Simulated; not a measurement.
**Zr$_{3}$O (P6_322), random displacements**

Theory: DFT PBEsol, scalar-relativistic, plane waves, PAW. The runs took a 420 eV cutoff, a Γ-centred 12×12×8 mesh and Gaussian smearing (0.15 eV). No spin polarisation. Energies are free energies at this smearing, counted from the undisturbed cell; pressure is positive in compression.

Reference structure (relaxed at this level; it needn't be the usual structure):

```
Zr O
1.0
     5.58339    0.00000    0.00000
    -2.79170    4.83536    0.00000
     0.00000    0.00000    5.15593
Zr O
6 2
Direct
  0.33939 0.00000 0.00000
  0.33939 0.33939 0.50000
  0.00000 0.33939 0.00000
  0.66061 0.00000 0.50000
  0.66061 0.66061 0.00000
  0.00000 0.66061 0.50000
  0.33333 0.66667 0.25000
  0.66667 0.33333 0.75000
```

The atoms are displaced (Å, in the unstrained cell):

| atom | ux | uy | uz |
| --- | --- | --- | --- |
| Zr1 | -0.009 | 0.038 | -0.019 |
| Zr2 | -0.034 | 0.026 | 0.017 |
| Zr3 | 0.029 | 0.029 | -0.007 |
| Zr4 | -0.006 | -0.031 | 0.005 |
| Zr5 | 0.018 | -0.012 | 0.012 |
| Zr6 | -0.022 | -0.039 | -0.051 |
| O7 | 0.011 | -0.028 | 0.061 |
| O8 | 0.012 | 0.017 | -0.017 |

Strain (Voigt, engineering shear): (0.0230, -0.0692, -0.0230, 0.0678, 0.0080, 0.0691).

What are the energy change, the stress and the forces?

ΔE = 159.9 meV/atom; stress (xx, yy, zz, yz, xz, xy; compression positive) (5.42, 24.01, 15.13, -7.32, -0.01, -6.73) GPa.
| atom | Fx (eV/Å) | Fy | Fz |
| --- | --- | --- | --- |
| Zr1 | 0.36 | -0.62 | 0.23 |
| Zr2 | 0.92 | -1.75 | 1.52 |
| Zr3 | 0.22 | -0.73 | -0.06 |
| Zr4 | -0.33 | 0.43 | -0.39 |
| Zr5 | -0.08 | 0.44 | 0.34 |
| Zr6 | -0.34 | 1.23 | -0.32 |
| O7 | -0.88 | 0.89 | -1.42 |
| O8 | 0.12 | 0.12 | 0.10 |

Cost: 1 run of about 6.1 core-minutes, on Arm Neoverse V2 (shared hosts).